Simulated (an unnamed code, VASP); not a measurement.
# BAs: VASP beside the unnamed code, part 2 of 2

Aim: how closely do two programs agree when they are given the same cell, functional and k mesh? The cell is taken from a series of runs on this material, whose earlier steps may have relaxed, scaled, displaced or heated it; both programs get it as it stands.

VASP 6.6.1 and the unnamed code.

So far. Step 5 (VASP: single point, LDA, pair 2): The run ends at a pressure of -2.05 GPa, with forces up to 0.0016 eV/Å. Step 6 (unnamed code: single point, LDA, pair 2): The run ends at a pressure of -2.79 GPa.

## (7) Differences

What differs besides the data sets and the points named for the pairs above, as far as they apply: the data sets hold 18 valence electrons in the unnamed code (on its default PAW (the set named soft_2) files) and 8 in VASP. Total energies have different zeros and are not compared.

Both answers:

```tsv
quantity	unnamed code	VASP	difference
pressure (GPa)	-2.79	-2.05	-0.74
gap on the k mesh (eV)	1.085	1.081	+0.004
```

A gap on the mesh is an upper bound, since the band edges may lie between its points.

## (8) VASP: single point, LDA, pair 3

A single point takes one fixed geometry, so differences don't come from the geometry; what else differs is listed under the comparison. The cell compared in this pair holds 27.12 Å³, against 27.02 Å³ for the pair before.

Input file INCAR:

```
SYSTEM = BAs
PREC = Accurate
ENCUT = 500
EDIFF = 1E-06
NELM = 120
ISMEAR = -1
SIGMA = 0.02
LREAL = .FALSE.
ALGO = Normal
GGA = PW92
NBANDS = 10
LORBIT = 11
LWAVE = .FALSE.
LCHARG = .FALSE.
ISIF = 2
LASPH = .TRUE.
GGA_COMPAT = .FALSE.
EFERMI = MIDGAP
```

Input file POSCAR:

```
BAs
1.0
   -1.6804799273     -2.3765574982      1.6973691702
    1.6804799273     -2.3765574982      1.6973691702
    0.0000000000      0.0000000036      3.3947383354
B As
1 1
Direct
    0.9995665300      0.9995665300      0.0004334700
    0.7504334700      0.7504334700      0.7495665300
```

Input file KPOINTS:

```
Automatic mesh
0
Gamma
8 8 8
0 0 0
```

PAW data sets: B and As (LDA family, release 64).

Command:

```bash
$ mpirun -np 1 vasp_std
```

Numbers of over 12 decimals in the logs are rounded to 6 here.

The program printed:

```text
[... set-up lines as in an earlier step ...]
 entering main loop
       N       E                     dE             d eps       ncg     rms          rms(c)
DAV:   1     0.103260132672E+02    0.10326E+02   -0.37357E+03  1900   0.680E+02
DAV:   2    -0.130331670563E+02   -0.23359E+02   -0.22304E+02  2666   0.106E+02
DAV:   3    -0.136533058733E+02   -0.62014E+00   -0.61898E+00  2288   0.171E+01
DAV:   4    -0.136549853887E+02   -0.16795E-02   -0.16794E-02  2276   0.998E-01
[...]
DAV:  10    -0.129203005110E+02   -0.71495E-05   -0.85736E-05  2094   0.560E-02    0.136E-02
DAV:  11    -0.129203019077E+02   -0.13966E-05   -0.15808E-06  2258   0.931E-03    0.123E-02
DAV:  12    -0.129203017505E+02    0.15715E-06   -0.77107E-07  1242   0.396E-03
   1 F= -.12920302E+02 E0= -.12920302E+02  d E =-.283744E-13
```

Parts of OUTCAR (step 8):

```text
  Total       -0.2322268     -0.3123608     -0.7371370      0.0000000     -0.0000000      0.0000000
  in kB      -13.7216052    -18.4564893    -43.5552825      0.0000000     -0.0000000      0.0000000
  external PRESSURE =     -25.2444590 kB  Pullay stress =       0.0000000 kB

 POSITION                                       TOTAL-FORCE (eV/Angst)
 -----------------------------------------------------------------------------------
      0.00000     -4.75105      3.39474         0.000000      0.002349     -0.000000
      0.00000     -3.56690      5.09211         0.000000     -0.002349      0.000000
 -----------------------------------------------------------------------------------
    total drift:                               -0.000000     -0.000106      0.000000

  FREE ENERGIE OF THE ION-ELECTRON SYSTEM (eV)
  ---------------------------------------------------
  free  energy   TOTEN  =       -12.9203017505 eV

  energy  without entropy=      -12.9203017505  energy(sigma->0) =      -12.92030175

[... 1 part as in an earlier step ...]

[... 2 further parts left out ...]
[key lines of the parts left out:]
E-fermi :   6.7749
```

The run ends at a pressure of -2.52 GPa, with forces up to 0.0023 eV/Å.

## (9) the unnamed code: single point, LDA, pair 3

The same cell, functional (in two slightly different forms), mesh and smearing now go to the unnamed code, which takes its cutoff from its data sets.

The cell is taken from a series of runs on this material, whose earlier steps may have relaxed, scaled, displaced or heated it; both programs get it as it stands.

Input file input.yaml:

```yaml
crystal:
  lattice:
    - [-1.6804799273, -2.3765574982, 1.6973691702]
    - [1.6804799273, -2.3765574982, 1.6973691702]
    - [0.0, 3.6e-09, 3.3947383354]
  atoms:
    - { symbol: B, position: [-0.00043347, -0.00043347, 0.00043347] }
    - { symbol: As, position: [0.75043347, 0.75043347, 0.74956653] }
kpoints:
  mp_grid: { grid: [8, 8, 8] }
hamiltonian:
  xc: lda
scf:
  occupations: { method: fermi_dirac, width: 0.02 }
  n_extra_bands: 4
output:
  eigenvalues: true
  forces: true
  stress: true
```

Command:

```bash
$ dft run input.yaml --threads 8 --pin off --max-ram 18432MiB --backend cpu --events-out ev --progress --plain --runs-dir out
```

The program printed:

```text
[...]
Crystal: 2 atoms, lattice volume = 27.116 Å³
Basis set: ecut = 420 eV, 531 PW (Γ)
Bands: 13, of which v1, the nominal top of the filled ones, is band 9 counted from 1 (8 counted from 0)
Symmetry: 4 space group operations
[...]
k-points: 95 of 512 (time reversal used)
[...]
--- Band table (eV; the first three rows and the last of 95) ---
  k-point 0: bands = [... 5 lower, -4.5158, 10.8684, 10.9439, 10.9526, 14.1147, 14.1494, 14.2699, 15.6435]
  k-point 1: bands = [... 5 lower, -4.2617, 8.9165, 10.4965, 10.5075, 14.3252, 14.7177, 14.8335, 16.8621]
  k-point 2: bands = [... 5 lower, -3.5229, 5.9491, 9.7940, 9.8038, 14.0392, 15.5333, 15.6072, 18.7541]
  k-point 94: bands = [... 5 lower, -0.3471, 2.5075, 6.7245, 6.8767, 12.1469, 12.3781, 22.2016, 22.2521]
[key lines of the parts left out:]
SCF converged after 6 iterations
Free energy (F): -4923.518498 eV
Fermi energy:    11.479783 eV
P = ⅓ Tr σ = -3.2545 GPa (-32.545 kbar)
```

Elapsed: 0.47 s, on 8 threads of Arm Neoverse V2, shared host; peak memory 0.34 GiB.

The run ends at a pressure of -3.25 GPa.

## (10) Differences

What differs besides the data sets and the points named for the pairs above, as far as they apply: the data sets hold 18 valence electrons in the unnamed code (on its default PAW (the set named soft_2) files) and 8 in VASP. Total energies have different zeros and are not compared.

The two programs side by side:

```tsv
quantity	unnamed code	VASP	difference
pressure (GPa)	-3.25	-2.52	-0.73
gap on the k mesh (eV)	1.059	1.055	+0.004
```

The largest component of a force difference here is 2 meV/Å. A gap on the mesh is an upper bound, since the band edges may lie between its points.

## (11) Outcome

```
difference in gap on the k mesh (single point, LDA, pair 1) : 0.0036 eV
difference in pressure (single point, LDA, pair 1)          : -0.68 GPa
difference in gap on the k mesh (single point, LDA, pair 2) : 0.0039 eV
difference in pressure (single point, LDA, pair 2)          : -0.74 GPa
difference in gap on the k mesh (single point, LDA, pair 3) : 0.0040 eV
difference in pressure (single point, LDA, pair 3)          : -0.73 GPa
```

What this shows: The difference in pressure is -0.74 GPa (single point, LDA, pair 2), within the 1 GPa picked in this series as the mark of a large difference. The data sets hold unlike numbers of valence electrons (18 in the unnamed code and 8 in VASP), so part of the differences may come from the potentials. 5 further pairs of this series are not shown here. Such differences can come from data sets, numerical settings and the points named under the comparisons, not from the functional's error against experiment.

[Lines on the potential files, build, host, timing and source positions are cut from VASP's logs without a mark.]

[Logs are printed without paths, hosts, clocks, repeated set-up lines and the standing remarks that a program may print on its own settings, such as how far it seeks lower states.]

[Hosts, paths, dates, database ids (printed as entryN), source tags and the programs' standing remarks are cut or masked in the printed files.]

[VASP runs that did not converge can be left out without a line of their own.]
